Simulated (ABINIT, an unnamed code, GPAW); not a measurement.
TaTi: programs and potentials compared

```
CELL_PARAMETERS angstrom
1.63288 -2.29749 0.00000
1.63288 2.29749 0.00000
0.00000 0.00000 4.68413
ATOMIC_POSITIONS crystal
Ta 0.00000 0.00000 0.00000
Ti 0.50000 0.50000 0.50000
```

The cell comes from a database or a generator and needn't be the stable form of this composition.

Alike in all runs: task single point; functional PBEsol; k mesh 10 × 10 × 6; occupations fermi-dirac, width 0.05 eV; no spin polarisation; no spin-orbit coupling. Pressure is positive in compression and, in plane waves, holds the error of the finite cutoff.

```tsv
program and potentials	plane-wave cutoff (eV)	notes	band gap (eV)	pressure (GPa)
ABINIT, PseudoDojo NC SR PBEsol v0.4.1 standard	1143	-	no gap	-4.24
unnamed code, all-electron LAPW, scalar-relativistic	-	-	no gap	-4.39
GPAW, PAW data sets generated for this functional	600	-	no gap	-4.35
```

None finds a gap. The pressure spans -4.39 (unnamed code, all-electron LAPW, scalar-relativistic) to -4.24 GPa (ABINIT, PseudoDojo NC SR PBEsol v0.4.1 standard), with all-electron results at -4.39.

Differences between rows come from potentials, basis sets and numerical settings, since the functional is the same but for its coding. Runs on potential files found faulty are left out.

Wall time with 2 atoms in the input: PBEsol single point in the unnamed code, 53 s on one thread of Arm Neoverse V1. Time covers all that its run computed. The hosts were shared, and the unnamed code was a development build.
